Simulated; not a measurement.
## YPd$_{2}$Si$_{2}$ under pressure: fit and missing row

YPd$_{2}$Si$_{2}$, I4/mmm, a = 4.098 Å, c = 9.901 Å. The structure is a COD entry; whether it is the stable form wasn't checked. The program: PBEsol, PAW, 420 eV, Γ-centred 12×12×12 mesh on 5 atoms, Gaussian smearing 0.10 eV; no spin polarisation. Cell and atoms are relaxed at each pressure, and no other structure is tried, so the rows at high pressure may lie past a change of phase.

| V (Å³/atom) | P (GPa) |
| --- | --- |
| 13.808 | 39.97 |
| 14.899 | 19.99 |
| 15.639 | 9.99 |
| 16.094 | 4.99 |
| 16.404 | 2.01 |
| 16.628 | 0.02 |
| ? | -2.00 |

Q: Take V0 = 16.628 Å³/atom, count pressures from its P0 = 0.02 GPa, fit the third-order Birch–Murnaghan form to the other rows, and predict the missing volume.

A: With the Eulerian strain f = ½[(V0/V)^(2/3) − 1] and y = (P − P0)/[3f(1 + 2f)^(5/2)], the form is the line y = B0 + 1.5 B0 (B0′ − 4) f. Rows (f, y): 0.06595, 148.1; 0.03797, 146.0; 0.02086, 143.8; 0.01100, 142.6; 0.00454, 142.8. Means f = 0.02806, y = 144.66; Σ(Δf)² = 0.002430, ΣΔfΔy = 0.2287; the slope is their ratio. y = 142.0 + 94.12 f GPa, so B0 = 142.0 GPa and B0′ = 4 + 2 × (94.12)/(3 × 142.0) = 4.44. P = -2.00 GPa is met at f = -0.00488 (y = 141.54), so V = V0 (1 + 2f)^(−3/2) = 16.874 Å³/atom. The run gave 16.874 Å³/atom, the same to the digits shown.

The mesh isn't the same in all rows (12×12×12, 14×14×14).

Run times: 7 of the runs behind this (inputs of 5 atoms) took 2 to 3.9 min of wall time each (median 3.7 min), on one thread of Arm Neoverse N1 or Arm Neoverse V2. For example: PBEsol cell relaxation, 2 min. Launch command: `dft run input.yaml --threads 1 --pin off --max-ram 2560MiB --backend cpu --events-out ev --progress --plain --runs-dir out`. The hosts were shared, and the program was a development build.
